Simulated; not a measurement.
# Polymorphs of ZnAs

All numbers below come from DFT PBE, scalar-relativistic, plane waves, PAW. All cells share a 420 eV cutoff and Γ-centred k meshes spaced at most about 0.3 Å⁻¹ (about 0.25 or finer for metals, 2π included). No spin polarisation.

Energies over the elements count from the elements' standard structures at the same level, with no fitted energy shifts.

These are static total energies at zero pressure. Larger cells and other orderings weren't all tried, so the list isn't exhaustive. Kohn–Sham gaps at this level usually fall short of measured ones. In P6/mmm, Pm-3m an odd number of electrons in the primitive cell allows no gap without spin; a larger cell or a magnetic state could open one. The reference form of As is held partly by dispersion forces, which this level lacks.

Invented guesses and database cells were relaxed alike, and ends that match in structure were merged. ΔE counts from the first row. Coordination counts As atoms around Zn (those within 1.25 times the shortest such distance or 1.15 times the sum of covalent radii, 1.27 where that leaves under three; the shortest distance is added where it exceeds 1.18 times the sum of covalent radii). The ends were matched against large subsets of the Crystallography Open Database and the Materials Project, so a missing match doesn't prove that a structure is unreported.

```tsv
#	reached from	type and space group	atoms	Å³/atom	coordination	ΔE (meV/atom)	gap on mesh (eV)	in databases
1	a measured cell (COD)	Pbca (No. 61)	16	20.1	Zn 4	0	0.39	COD
2	MnP type (Pnma)	Pnma (No. 62)	8	18.5	Zn 5	197	0.00	no match
3	random cell with space group Immm	Immm (No. 71)	4	19.3	Zn 6	314	0.00	no match
4	random cell	P6/mmm (No. 191)	2	18.5	Zn 2	326	0.00	no match
5	random cell	caesium chloride, Pm-3m (No. 221)	2	17.8	Zn 8 from 2.8 Å	416	0.00	no match
```

The lowest: Space group Pbca (No. 61), orthorhombic, a = 5.749 Å, b = 7.323 Å, c = 7.637 Å. Around Zn lie 4 As at 2.49–2.72 Å and 1 Zn at 2.70 Å; As has 1 As at 2.46 Å and 4 Zn at 2.49–2.72 Å. Its energy over the elements is −0.132 eV/atom. It is a structure that the Crystallography Open Database (COD) lists.

```xyz
16
Lattice="5.7487 0.0000 0.0000 0.0000 7.3233 0.0000 0.0000 0.0000 7.6373" Properties=species:S:1:pos:R:3 pbc="T T T"
Zn    3.1091    4.5174    4.8382
Zn    5.5139    2.8059    1.0195
Zn    0.2347    6.4676    2.7991
Zn    2.6396    0.8557    6.6178
Zn    2.6396    2.8059    2.7991
Zn    0.2347    4.5174    6.6178
Zn    5.5139    0.8557    4.8382
Zn    3.1091    6.4676    1.0195
As    0.7848    0.5419    0.7768
As    2.0896    6.7814    4.5955
As    3.6591    3.1197    6.8605
As    4.9639    4.2036    3.0419
As    4.9639    6.7814    6.8605
As    3.6591    0.5419    3.0419
As    2.0896    4.2036    0.7768
As    0.7848    3.1197    4.5955
```

The second: Space group Pnma (No. 62), orthorhombic, a = 5.361 Å, b = 3.634 Å, c = 7.608 Å. Zn has 5 As at 2.60–2.75 Å, 4 Zn at 2.97–3.12 Å and 1 As at 3.33 Å; As has 5 Zn at 2.60–2.75 Å, 2 As at 2.77 Å and 1 Zn at 3.33 Å. Counting As atoms around Zn, the first has Zn 4 and the second has Zn 5. The first holds As–As pairs (shortest 2.46 Å); in the second the shortest As–As distance is 2.77 Å, near bonding range too. Cells relaxed within their symmetry can be saddle points. Some structure types and database cells were kept out of the candidates from the start, so a known form may be missing.
